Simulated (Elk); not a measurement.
Runs of Elk 11.2.3 (patched build) on CsI. The structure is cubic, space group Pm-3m (No. 221). Conventional cell: a = 4.567 Å, b = 4.567 Å, c = 4.567 Å, α = 90.00°, β = 90.00°, γ = 90.00°. Cs (site symmetry m-3m) has 8 I at 3.95 Å as nearest neighbours. I (site symmetry m-3m) is surrounded by 8 Cs at 3.95 Å. 

```csv
cell,strain along z,band path,gap on the mesh (eV)
strained along z by -0.04,-0.04,G-X-M-G-Z-R-A-Z,(a)
strained along z by 0.04,0.04,G-X-M-G-Z-R-A-Z,3.72
strained along z by -0.02,-0.02,G-X-M-G-Z-R-A-Z,3.93
as given,-,G-X-M-G-R-X,(b)
strained along z by 0.02,0.02,G-X-M-G-Z-R-A-Z,3.83
```

Alike in all rows: task band structure; level PBE; potentials or basis APW+lo converged; no spin polarisation; k mesh 5 × 5 × 5; smearing fermi-dirac 0.05 eV; rgkmax 10.

Task: Estimate the missing entries.

Result: (a) 3.88; (b) 3.94.

Caveats: spin-orbit coupling is left out, which moves the levels of the heavy elements; some core charge leaks from the spheres.

A k mesh can miss the band edges, and the runs leave out spin-orbit coupling on Cs, I.

Cost: 5 timed runs behind this (PBE band structure; inputs of 2 atoms) took 60 to 83 s of wall time each (median 76 s), on 2 threads of Arm Neoverse V1. Launch command: `OMP_NUM_THREADS=2 elk`. The hosts were shared with other jobs.
